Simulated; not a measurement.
**InPt: the effect of strain**

InPt:

```xyz
2
Lattice="1.5824 0.9136 4.4152 -1.5824 0.9136 4.4152 0.0000 -1.8272 4.4152" Properties=species:S:1:pos:R:3 pbc="T T T"
Pt    0.0000    0.0000    0.0000
In    0.0000    0.0000    6.6228
```

The cell comes from a database or a generator and needn't be the stable form of this composition.

The cell isn't the ideal one: strain = 0.02.

Alike in all runs:

* Program: an electronic-structure code
* Task: relaxation of the atoms
* Functional: PBE
* Potentials or basis: all-electron LAPW, scalar-relativistic
* Basis error allowed: 0.001 eV/atom
* k mesh: 10 × 10 × 10
* Occupations: fermi-dirac, width 0.05 eV
* Spin: no spin polarisation

Each run relaxes the cell or the atoms first.

```csv
strain,pressure (GPa)
0.02,-3.3
0.04,-5.7
0.01,?
-0.02,3.0
-0.01,1.3
```

Problem. What does the run with strain 0.01 give?

Solution. Pressure -1.9 GPa.

Worked out: A parabola through the other rows of the pressure, of slope -145 GPa per unit of strain there, gives -1.9 GPa, against the run's -1.9.

Caveats: the relaxation stopped at its first step, so nothing moved.

Cost: 5 timed runs behind this (PBE relaxation; inputs of 2 atoms) took 42 to 51 s of wall time each (median 49 s), on one thread of Arm Neoverse V1. The hosts were shared, so the times are rough. The program was a development build.
